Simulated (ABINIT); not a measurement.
Runs of ABINIT 10.8.3 (patched build) on CaSi2. The structure is trigonal, space group R-3m (No. 166). Conventional cell: a = 3.838 Å, b = 3.838 Å, c = 15.836 Å, α = 90.00°, β = 90.00°, γ = 120.00°. Ca (site symmetry -3m) has 8 Si at 3.10 to 3.12 Å as nearest neighbours. Si (site symmetry 3m) is surrounded by 3 Si at 2.41 Å. The cell is a database's computed one.

| task | level | k mesh | cutoff (eV) | fine-grid cutoff | mesh quality | gap on the mesh (eV) | largest force (eV/Å) |
| --- | --- | --- | --- | --- | --- | --- | --- |
| single point | PBE | 10 × 10 × 10 | 463 | 925.187 eV | not flagged | none | (a) |
| single point | PBEsol | 10 × 10 × 10 | 463 | 925.187 eV | not flagged | none | 0.08 |
| single point | r2SCAN | 5 × 5 × 5 | 544 | 1088.46 eV | coarse | none | - |
| band structure | AM05 | 8 × 8 × 8 | 463 | 925.187 eV | not flagged | none | 0.03 |

Alike in all rows: potentials or basis JTH PAW PBE v2.0; no spin polarisation; cell as given; smearing fermi-dirac 0.05 eV.

Problem. Estimate the missing entries.

Solution. (a) 0.11.

Caveats: some runs use coarse meshes; the PAW data sets were made with another functional, which shifts forces and pressure a little (some runs).

A gap of «none» marks a metal or a gap under the smearing width.

Wall times with 3 atoms in the input: PBEsol single point, 2.9 min; AM05 band structure, 3.1 min; PBE single point, 3.6 min; r2SCAN single point, 5.4 min. They ran on one thread of Arm Neoverse V2. Launch command: `abinit run.abi > log 2>&1`. Each time covers all that its run computed. The hosts were shared with other jobs, which can slow a run.
